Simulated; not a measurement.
# GaSe: from bands to localised orbitals

Where do the localised orbitals of GaSe sit, how far are they spread, and how do the settings change that? The runs, in order: PBE, anion s p, 6×6×2; PBE, anion s p, 12×12×2; PBE, anion p, 6×6×2; PBE, all s p, disentangled, 6×6×2; r2SCAN, anion s p, 6×6×2; r2SCAN, anion p, 6×6×2 (level, trial orbitals, Wannier mesh).

Computed with an electronic-structure code (plane waves, PAW, unless a step's input says otherwise).

3 further runs of the same task are left out: 3 that didn't finish.

### Step 1. The starting structure

Symmetry: P6_3/mmc, No. 194, hexagonal system. Conventional cell: a = 3.754 Å, b = 3.754 Å, c = 16.114 Å, α = 90.00°, β = 90.00°, γ = 120.00°. Around Ga (site symmetry 3m) lie 1 Ga at 2.43 Å and 3 Se at 2.46 Å. Se (site symmetry 3m) has 3 Ga at 2.46 Å as nearest neighbours.

As a file:

```cif
data_structure
_symmetry_space_group_name_H-M 'P6_3/mmc'
_symmetry_Int_Tables_number 194
_cell_length_a 3.7539
_cell_length_b 3.7539
_cell_length_c 16.1141
_cell_angle_alpha 90.000
_cell_angle_beta 90.000
_cell_angle_gamma 120.000
_cell_volume 196.65
loop_
_atom_site_label
_atom_site_type_symbol
_atom_site_symmetry_multiplicity
_atom_site_Wyckoff_symbol
_atom_site_fract_x
_atom_site_fract_y
_atom_site_fract_z
_atom_site_occupancy
Ga1 Ga 4 f 0.33333 0.66667 0.17454 1
Se1 Se 4 f 0.33333 0.66667 0.60268 1
```

The cell was relaxed beforehand with r2SCAN+rVV10; those runs aren't shown.

### Step 2. PBE, anion s p, 6×6×2

input.yaml

```yaml
crystal:
  lattice:
    - [3.7538612271, 0.0, 0.0]
    - [-1.8769306136, 3.2509391849, 0.0]
    - [0.0, 0.0, 16.1141079433]
  atoms:
    - { symbol: Ga, position: [0.3333333333, 0.6666666667, 0.174542502] }
    - { symbol: Ga, position: [0.6666666667, 0.3333333333, 0.674542502] }
    - { symbol: Ga, position: [0.3333333333, 0.6666666667, 0.325457498] }
    - { symbol: Ga, position: [0.6666666667, 0.3333333333, 0.825457498] }
    - { symbol: Se, position: [0.3333333333, 0.6666666667, 0.6026783694] }
    - { symbol: Se, position: [0.6666666667, 0.3333333333, 0.1026783694] }
    - { symbol: Se, position: [0.3333333333, 0.6666666667, 0.8973216306] }
    - { symbol: Se, position: [0.6666666667, 0.3333333333, 0.3973216306] }
kpoints:
  mp_grid: { grid: [6, 6, 2] }
  band_path:
    path:
      - [[0.0, 0.0, 0.0], [0.5, 4.474431127203e-17, 0.0], [0.3333333333333, 0.3333333333333, 0.0], [0.0, 0.0, 0.0], [0.0, 0.0, 0.5], [0.5, 4.474431127203e-17, 0.5], [0.3333333333333, 0.3333333333333, 0.5], [0.0, 0.0, 0.5]]
      - [[0.5, 4.474431127203e-17, 0.5], [0.5, 4.474431127203e-17, 0.0]]
      - [[0.3333333333333, 0.3333333333333, 0.5], [0.3333333333333, 0.3333333333333, 0.0]]
    npoints: 10
hamiltonian:
  xc: pbe
scf:
  occupations: { method: fixed }
  n_extra_bands: 6
output:
  forces: false
  stress: false
  eigenvalues: true
  wannier:
    kmesh: [6, 6, 2]
    projections: [{ species: Se, l: s, shell: 4 }, { species: Se, l: p, shell: 4 }]
    minimise: true
    write_hr: true
    conv_tol: 1.0e-08
    max_iter: 3000
```

On the command line:

```
> dft run input.yaml --threads 4 --pin off --max-ram 5529MiB --backend cpu --events-out ev --progress --plain --runs-dir out
```

Output:

```text
Warning: RAYON_NUM_THREADS=4 ignored (pool sized by the plan → 4); use --threads N
scf.n_extra_bands = 6 over 58 filled bands (N_el = 116.0): the run solves 64 bands
Engine: dft, aarch64-unknown-linux-gnu
Pseudopotentials: kind: paw
Pseudopotential: Ga, paw, valence charge 13, recommended cutoff 420 eV (normal), Ga.paw
Pseudopotential: Se, paw, valence charge 16, recommended cutoff 420 eV (normal), Se.paw
Functional definition: PBE
  parameter kappa = 0.804
  parameter beta = 0.06672455060314922
  exchange = pbe_x(kappa = kappa, mu = beta*pi^2/3)
  correlation = pbe_c(beta = beta)
Crystal: 8 atoms, lattice volume = 196.650 Å³
Basis set: ecut = 420 eV, 3893 PW (Γ)
Bands: 64, of which v1, the nominal top of the filled ones, is band 58 counted from 1 (57 counted from 0)
Symmetry: 24 space group operations
Space group: P63/mmc (ITA 194), of the structure as read, at distance tolerance 5.8e-5 Å
k-points: 14 of 72
Non-local potential: Ga, projectors of the file, l = 0: 2, l = 1: 2, l = 2: 3, l = 3: 1
Non-local potential: Se, projectors of the file, l = 0: 2, l = 1: 2, l = 2: 3, l = 3: 1
PAW form: soft (Blöchl's): semilocal exchange-correlation on the pseudo side does not see the compensation charge
PAW one-centre angular grid: Ga, 590 points (default); XC on 64 Gauss nodes
PAW one-centre angular grid: Se, 590 points (default); XC on 64 Gauss nodes
Initial density: superposition of atomic densities (neutral atoms: chi_scale 0, normalization atom), corrected by the library's trained network
Initial wavefunctions: pseudopotential atomic-orbital guess
Functional: x = pbe(κ = 0.804, μ = 0.2195149727645171), c = pbe(β = 0.06672455060314922)
SCF iter   1: F=—  HF=-37012.990256 eV  |F-HF|=—  |Δ(HF+E_count)|=         —  Δρ=1.28e-3  dr2=2.26e-3  ethr=1.77e-3  ⟨swp⟩=4.9  Hψ=2942  notcnv=0  defer=48
preconditioner: auto → Resta (q_TF=auto, 2.499 Å⁻¹)  ε∞=3.9  [insulator: Δε(μ)=0.988 eV  Ē_g=13.448 eV  n_scr=66 (ndim 8)  ℏωp=23.1 eV  f_vac=0.110  ε∞_Penn≈3.9]
SCF iter   2: F=—  HF=-37012.987145 eV  |F-HF|=—  |Δ(HF+E_count)|=   3.11e-3  Δρ=7.16e-4  dr2=6.89e-4  ethr=1.95e-6  ⟨swp⟩=2.0  Hψ=1932  notcnv=0  defer=56
SCF iter   3: F=—  HF=-37012.987304 eV  |F-HF|=—  |Δ(HF+E_count)|=   1.59e-4  Δρ=3.34e-4  dr2=1.51e-4  ethr=5.94e-7  ⟨swp⟩=2.0  Hψ=1428  notcnv=0  defer=56
SCF iter   4: F=—  HF=-37012.987403 eV  |F-HF|=—  |Δ(HF+E_count)|=   9.84e-5  Δρ=8.05e-5  dr2=8.99e-6  ethr=1.30e-7  ⟨swp⟩=2.0  Hψ=1408  notcnv=0  defer=35
SCF iter   5: F=—  HF=-37012.987467 eV  |F-HF|=—  |Δ(HF+E_count)|=   6.43e-5  Δρ=2.30e-5  dr2=1.32e-6  ethr=7.75e-9  ⟨swp⟩=2.0  Hψ=1681  notcnv=0  defer=27
SCF iter   6: F=—  HF=-37012.987468 eV  |F-HF|=—  |Δ(HF+E_count)|=   1.63e-6  Δρ=1.08e-5  dr2=3.35e-7  ethr=1.14e-9  ⟨swp⟩=2.0  Hψ=1681  notcnv=0  defer=27
SCF iter   7: F=-37012.987469 eV  HF=-37012.987469 eV  |F-HF|=5.30e-8  |Δ(HF+E_count)|=   3.65e-7  Δρ=3.94e-6  dr2=3.80e-8  ethr=8.62e-11  ⟨swp⟩=8.6  Hψ=3446  notcnv=0
SCF 1 converged in 7 iterations: F = -37012.987469 eV  dr2 = 3.80e-8
NSCF: frozen V_eff on 93 k-points
NSCF: frozen V_eff on 18 k-points
the Wannier pass solved 18 of the 72 points of its mesh, and has the states at the others by symmetry: states obtained by the crystal's operations at points that were solved too leave a residual of 4.38e-13 eV (read by the count's bands and the next), within 8.33e-6 eV
SCF converged after 7 iterations
Free energy (F): -37012.987469 eV
Harris-Foulkes:  -37012.987469 eV  (|F-HF|=5.30e-8)
Internal energy: -37012.987469 eV  (E = F + TS)
E sigma→0 (E₀):  -37012.987469 eV
Fermi energy:    7.300477 eV
--- Per-component energies (eV) ---
  E_band       = -1868.363686
  E_kinetic    = 937.703585
  E_local      = -19021.200833  (includes V_loc(G=0)·N_el)
  E_nonlocal   = -684.910743
  E_hartree    = 9145.806871
  E_xc         = -693.729216
  E_vxc        = -625.154937  (∫ρ·V_xc dr)
  E_paw        = -15599.044174  (= ΣΔE_a)
  E_vpaw       = -766.422507  (= ΣTr[D̂ρ^β])
  E_aug_tail   = -0.002822  (compensation charges beyond the density's cutoff)
  E_ewald      = -11097.610137
  E_smearing   = -0.000000  (= −TS)
  E_closure    = -0.000000  (closes the sum)
  Σ components = -37012.987469   (vs F -37012.987469, Δ=0.00e0)
--- Band table (eV; the first three rows and the last of 14) ---
  k-point 0: bands = ["-40.4147", "-40.4147", "-40.4147", "-40.4147", "-40.4147", "-40.4147", "-40.4147", "-40.4147", "-40.3727", "-40.3727", "-40.3727", "-40.3727", "-40.3726", "-40.3726", "-40.3726", "-40.3726", "-40.3577", "-40.3577", "-40.3576", "-40.3576", "-7.8585", "-7.8578", "-7.7288", "-7.7288", "-7.7287", "-7.7287", "-7.6664", "-7.6664", "-7.6664", "-7.6664", "-7.6642", "-7.6642", "-7.6641", "-7.6641", "-7.5283", "-7.5176", "-7.5061", "-7.5061", "-7.5060", "-7.5060", "-6.9778", "-6.8124", "-6.7384", "-6.5630", "0.2236", "0.5806", "2.6447", "3.6441", "5.7712", "5.8637", "5.8637", "5.9669", "5.9669", "5.9923", "5.9923", "6.1012", "6.1012", "7.3005", "8.2903", "9.1767", "9.4907", "9.6076", "11.2667", "11.2667"]
  k-point 1: bands = ["-40.4147", "-40.4147", "-40.4147", "-40.4147", "-40.4147", "-40.4147", "-40.4147", "-40.4147", "-40.3727", "-40.3727", "-40.3727", "-40.3727", "-40.3726", "-40.3726", "-40.3726", "-40.3726", "-40.3577", "-40.3577", "-40.3576", "-40.3576", "-7.8581", "-7.8581", "-7.7288", "-7.7288", "-7.7288", "-7.7288", "-7.6664", "-7.6664", "-7.6664", "-7.6664", "-7.6641", "-7.6641", "-7.6641", "-7.6641", "-7.5231", "-7.5231", "-7.5061", "-7.5061", "-7.5061", "-7.5061", "-6.9210", "-6.9210", "-6.6246", "-6.6246", "0.3825", "0.3825", "3.1040", "3.1040", "5.8966", "5.8966", "5.8966", "5.8966", "6.0654", "6.0654", "6.0654", "6.0654", "6.4729", "6.4729", "8.8679", "8.8679", "9.5396", "9.5396", "11.3025", "11.3025"]
  k-point 2: bands = ["-40.4147", "-40.4147", "-40.4147", "-40.4147", "-40.4145", "-40.4145", "-40.4145", "-40.4145", "-40.3727", "-40.3727", "-40.3727", "-40.3727", "-40.3726", "-40.3726", "-40.3726", "-40.3726", "-40.3576", "-40.3576", "-40.3575", "-40.3575", "-7.8679", "-7.8653", "-7.7922", "-7.7871", "-7.7513", "-7.7430", "-7.7257", "-7.7256", "-7.6692", "-7.6692", "-7.6568", "-7.6568", "-7.6550", "-7.6550", "-7.5480", "-7.5452", "-7.5081", "-7.5080", "-7.4443", "-7.4442", "-6.6542", "-6.5026", "-6.4515", "-6.2859", "0.3954", "0.6464", "2.7433", "3.1251", "4.1643", "4.3666", "4.4314", "5.1006", "5.4267", "5.5554", "5.6010", "5.7423", "6.1746", "7.0210", "9.5890", "9.7911", "9.9066", "10.0875", "11.2729", "11.4932"]
  k-point 13: bands = ["-40.4143", "-40.4143", "-40.4143", "-40.4143", "-40.4142", "-40.4142", "-40.4142", "-40.4142", "-40.3729", "-40.3729", "-40.3728", "-40.3728", "-40.3728", "-40.3728", "-40.3727", "-40.3727", "-40.3572", "-40.3572", "-40.3572", "-40.3572", "-7.9517", "-7.9517", "-7.8774", "-7.8774", "-7.8153", "-7.8153", "-7.7386", "-7.7386", "-7.6673", "-7.6673", "-7.6432", "-7.6432", "-7.6272", "-7.6272", "-7.5387", "-7.5387", "-7.5324", "-7.5324", "-7.3836", "-7.3836", "-5.2257", "-5.2257", "-5.1374", "-5.1374", "-0.1191", "-0.1191", "0.8834", "0.8834", "2.5551", "2.5551", "3.0053", "3.0053", "4.3358", "4.3358", "4.6990", "4.6990", "5.3201", "5.3201", "9.0740", "9.0740", "9.9134", "9.9134", "11.4281", "11.4281"]
Wannier search: line search 1 of at most 3000: gauge-dependent spread (as the search counts it) 9.1360221 Å², largest recent change 1.5e0 Å² and fall left 9.9e-2 Å² against conv_tol 1.0e-8 Å², 0 stops escaped
```

It took 13 s on 4 threads of Arm Neoverse V2, shared host; peak memory 0.89 GiB.

wannier.win, as written (k points left out):

```
! dft wannier90 interface
! projections by site (counted from 0) and shell: 4 4S, 5 4S, 6 4S, 7 4S, 4 4P, 5 4P, 6 4P, 7 4P
! states of the run's bands (counted from 1): 41-44, combinations of 45-58
! their least projectability: 0.7157
num_bands = 16
num_wann  = 16
num_iter  = 2000
conv_tol = 1e-8
conv_window = 5
guiding_centres = true
write_hr = true

begin unit_cell_cart
Ang
  3.7538612270711176  2.8867568060581016e-11  0.0
  -1.8769306135605588  3.250939184910579  0.0
  0.0  0.0  16.1141079433
end unit_cell_cart

begin atoms_frac
Ga  0.3333333333333333  0.6666666666666666  0.174542502
Ga  0.6666666666666666  0.3333333333333333  0.674542502
Ga  0.3333333333333333  0.6666666666666666  0.325457498
Ga  0.6666666666666666  0.3333333333333333  0.825457498
Se  0.3333333333333333  0.6666666666666666  0.6026783694
Se  0.6666666666666666  0.3333333333333333  0.1026783694
Se  0.3333333333333333  0.6666666666666666  0.8973216306
Se  0.6666666666666666  0.3333333333333333  0.3973216306
end atoms_frac

mp_grid = 6 6 2
```

wannier.win names the bands that the functions span: 41-44, combinations of 45-58 (counted from 1; 58 are filled). Combinations are drawn from entangled bands, so such a model needn't follow any one band.

The head of wannier.spreads.toml:

```toml
omega_i_ang2 = 29.28148483337884
omega_d_ang2 = 0.03285857496972695
omega_od_ang2 = 2.6877773824801117
omega_total_ang2 = 32.00212079082868
least_projectability = 0.7157376506044755
b_vectors_match_mmn = true
n_iter = 28
converged = true
rejected_fitted_steps = 0
```

The functions (centres in Å, on-site energies from the top of the filled bands):

```tsv
n	x	y	z	spread (Å²)	on-site (eV)	nearest atoms	distance (Å)
1	0.000	2.167	9.375	2.004	-5.961	Se5	0.34
2	1.877	1.084	1.318	2.004	-5.961	Se6	0.34
3	0.000	2.167	14.797	2.004	-5.961	Se7	0.34
4	1.877	1.084	6.740	2.004	-5.961	Se8	0.34
5	0.640	1.798	10.165	1.999	-6.140	Se5	0.87
6	-0.640	1.798	10.165	1.999	-6.140	Se5	0.87
7	0.000	2.906	10.165	1.999	-6.140	Se5	0.87
8	2.517	1.453	2.108	1.999	-6.140	Se6	0.87
9	1.237	1.453	2.108	1.999	-6.140	Se6	0.87
10	1.877	0.345	2.108	1.999	-6.140	Se6	0.87
11	-0.640	1.798	14.007	1.999	-6.140	Se7	0.87
12	0.640	1.798	14.007	1.999	-6.140	Se7	0.87
13	0.000	2.906	14.007	1.999	-6.140	Se7	0.87
14	2.517	1.453	5.950	1.999	-6.140	Se8	0.87
15	1.237	1.453	5.950	1.999	-6.140	Se8	0.87
16	1.877	0.345	5.950	1.999	-6.140	Se8	0.87
```

The largest hoppings ⟨m, 0|H|n, R⟩, one of each Hermitian pair (signs follow the phases of the functions):

```tsv
m	n	R	distance (Å)	t (eV)
4	14	0 0 0	1.08	2.454
1	5	0 0 0	1.08	-2.454
1	7	0 0 0	1.08	-2.454
1	6	0 0 0	1.08	2.454
3	13	0 0 0	1.08	-2.454
4	16	0 0 0	1.08	2.454
2	9	0 0 0	1.08	2.454
2	10	0 0 0	1.08	2.454
4	15	0 0 0	1.08	2.454
2	8	0 0 0	1.08	-2.454
3	11	0 0 0	1.08	2.454
3	12	0 0 0	1.08	-2.454
12	13	0 0 0	1.28	-2.136
11	12	0 0 0	1.28	2.136
```

Interpolated bands at the corners of the path, eV from the top of the filled bands (the lowest 8 left out):

```tsv
point	e9	e10	e11	e12	e13	e14	e15	e16
Γ	-1.44	-1.44	-1.33	-1.33	-1.31	-1.31	-1.20	-1.20
M	-3.81	-3.35	-2.82	-2.82	-2.67	-2.57	-2.40	-2.28
K	-4.81	-4.63	-4.43	-4.20	-3.03	-3.03	-2.26	-2.26
Γ	-1.44	-1.44	-1.33	-1.33	-1.31	-1.31	-1.20	-1.20
A	-1.40	-1.40	-1.40	-1.40	-1.24	-1.24	-1.24	-1.24
L	-3.64	-3.64	-2.77	-2.77	-2.51	-2.51	-2.46	-2.46
H	-4.75	-4.75	-4.30	-4.30	-2.96	-2.96	-2.19	-2.19
A	-1.40	-1.40	-1.40	-1.40	-1.24	-1.24	-1.24	-1.24
L	-3.64	-3.64	-2.77	-2.77	-2.51	-2.51	-2.46	-2.46
M	-3.81	-3.35	-2.82	-2.82	-2.67	-2.57	-2.40	-2.28
H	-4.75	-4.75	-4.30	-4.30	-2.96	-2.96	-2.19	-2.19
K	-4.81	-4.63	-4.43	-4.20	-3.03	-3.03	-2.26	-2.26
```

Along the path each interpolated band stays within 0.01, 0.01, 0.01, 0.01, 0.66, 0.65, 0.85, 0.85, 0.33, 0.36, 0.19, 0.12 and so on, 0.23 at most for the rest, eV of the nearest computed level, from the lowest band up.

[end of part 1 of 4]
